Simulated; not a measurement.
# BaScO2F: the band gap up the ladder of functionals

One table from this session's results is given with a row withheld; the runs are named, their logs left out.

Program: an electronic-structure code. PAW datasets, plane waves. No spin polarisation and no zero-point or thermal motion.

### The structure to begin with

The cell was relaxed beforehand with r2SCAN.

The symmetry is P4/mmm (No. 123, tetragonal); conventional cell a = 4.164 Å, c = 4.161 Å, 14.43 Å³ an atom. Around Ba lie 8 O at 2.94 Å and 4 F at 2.94 Å; around Sc lie 2 F at 2.08 Å and 4 O at 2.08 Å; around O lie 2 Sc at 2.08 Å and 4 Ba at 2.94 Å; around F lie 2 Sc at 2.08 Å and 4 Ba at 2.94 Å.

The structure in full:

```cif
data_structure
_symmetry_space_group_name_H-M 'P4/mmm'
_symmetry_Int_Tables_number 123
_cell_length_a 4.1636
_cell_length_b 4.1636
_cell_length_c 4.1612
_cell_angle_alpha 90.000
_cell_angle_beta 90.000
_cell_angle_gamma 90.000
_cell_volume 72.14
loop_
_atom_site_label
_atom_site_type_symbol
_atom_site_symmetry_multiplicity
_atom_site_Wyckoff_symbol
_atom_site_fract_x
_atom_site_fract_y
_atom_site_fract_z
_atom_site_occupancy
Ba1 Ba 1 d 0.50000 0.50000 0.50000 1
Sc1 Sc 1 a 0.00000 0.00000 0.00000 1
O1 O 2 f 0.50000 0.00000 0.00000 1
F1 F 1 b 0.00000 0.00000 0.50000 1
```

Set-up of the first run:

input.yaml reads:

```yaml
crystal:
  lattice:
    - [4.1635583613, 0.0, 0.0]
    - [0.0, 4.1635583613, 0.0]
    - [0.0, 0.0, 4.161234215]
  atoms:
    - { symbol: Ba, position: [0.5, 0.5, 0.5] }
    - { symbol: Sc, position: [0.0, 0.0, 0.0] }
    - { symbol: O, position: [0.5, 0.0, 0.0] }
    - { symbol: O, position: [0.0, 0.5, 0.0] }
    - { symbol: F, position: [0.0, 0.0, 0.5] }
kpoints:
  mp_grid: { grid: [6, 6, 6] }
  band_path:
    path:
      - [[0.0, 0.0, 0.0], [8.602297232673e-51, 0.5, 0.0], [0.5, 0.5, 0.0], [0.0, 0.0, 0.0], [0.0, 0.0, 0.5], [8.602297232673e-51, 0.5, 0.5], [0.5, 0.5, 0.5], [0.0, 0.0, 0.5]]
      - [[8.602297232673e-51, 0.5, 0.0], [8.602297232673e-51, 0.5, 0.5]]
      - [[0.5, 0.5, 0.0], [0.5, 0.5, 0.5]]
    npoints: 10
hamiltonian:
  xc: pbe
scf:
  occupations: { method: fermi_dirac, width: 0.02 }
  n_extra_bands: 5
output:
  forces: true
  stress: true
  eigenvalues: true
```

Started as:

```bash
dft run input.yaml --threads 4 --pin off --max-ram 5529MiB --backend cpu --events-out ev --progress --plain --runs-dir out
```

Among the steps run: PBE band path; r2SCAN; HSE06; Single point with PBE+SOC; Single point with PBE0; LDA at the same geometry; DDH-PBE0; Single point with LC-ωPBE.

One table of the session follows, with a row left open; its other results are not shown here.

```
   level  gap (eV)
     PBE      3.14
  r2SCAN      3.62
   HSE06      4.84
 PBE+SOC      3.13
    PBE0      5.59
     LDA         ?
DDH-PBE0      5.49
 LC-ωPBE     10.38
```

Q: Estimate the row for LDA from the others.

As computed: gap (eV): 3.01. In the column «gap (eV)» it is the lowest.

Meshes: PBE 6×6×6, r2SCAN 6×6×6, HSE06 4×4×4, PBE+SOC 6×6×6, PBE0 4×4×4, LDA 6×6×6, DDH-PBE0 4×4×4, LC-ωPBE 4×4×4.

The gap runs from 3.01 eV (LDA) to 10.38 eV (LC-ωPBE). PBE reaches 65 % of the HSE06 value, and r2SCAN 75 %. PBE0 lies 0.76 eV above HSE06, which differs from it by screening the long-range exchange.

To keep in mind: Warnings in the runs' records: stress scf threshold loose, stress exchange threshold loose.

Cost: 8 timed runs behind this (inputs of 5 atoms) needed 1.8 to 54 s of wall time each (median 18 s), on 4 threads of Arm Neoverse V1. Of these: LDA single point, 1.8 s; PBE band structure, 2.4 s; r2SCAN single point, 3.8 s; LC-wPBE single point, 25 s; PBE0 single point, 38 s; HSE06 single point, 39 s. Each time covers all that its run computed. The hosts were shared, so the times are rough. The program was a development build.
